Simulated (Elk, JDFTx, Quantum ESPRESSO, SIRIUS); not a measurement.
**HgTe: programs and potentials compared**

```
Hg Te
1.0
     0.00000    3.21450    3.21450
     3.21450    0.00000    3.21450
     3.21450    3.21450    0.00000
Hg Te
1 1
Direct
  0.00000 0.00000 0.00000
  0.75000 0.75000 0.75000
```

Alike in all runs: task equation of state; functional PBEsol; k mesh 7 × 7 × 7; occupations fermi-dirac, width 0.05 eV; no spin polarisation; no spin-orbit coupling.

```
                                        program and potentials  plane-wave cutoff (eV)  notes  equilibrium volume (Å³/atom)  bulk modulus (GPa)
JDFTx, PseudoDojo-SR-PBEsol-0.4.1-standard with smoothed tails                    1088      -                         34.55                42.1
                         Elk, all-electron APW+lo, large basis                       -      -                         34.54                42.0
                 SIRIUS, all-electron FP-LAPW, apw+lo standard                       -      -                         34.47                42.5
         Quantum ESPRESSO, PseudoDojo 0.4.1 SR PBEsol standard                    1088      -                         34.54                42.2
```

The equilibrium volume spans 34.47 (SIRIUS, all-electron FP-LAPW, apw+lo standard) to 34.55 Å³/atom (JDFTx, PseudoDojo-SR-PBEsol-0.4.1-standard with smoothed tails), with all-electron results at 34.47 to 34.54. The bulk modulus spans 42.0 (Elk, all-electron APW+lo, large basis) to 42.5 GPa (SIRIUS, all-electron FP-LAPW, apw+lo standard), with all-electron results at 42.0 to 42.5.

Differences between rows come from potentials, basis sets and numerical settings, since the functional is the same but for its coding. Runs on potential files found faulty are left out.

Wall time of the runs with 2 atoms in the input, where recorded: PBEsol equation of state in Quantum ESPRESSO, 7 min on one thread of Intel Xeon Platinum 8175M (Skylake/Cascade Lake). The hosts were shared, so the times are rough. Quantum ESPRESSO was version 7.5.
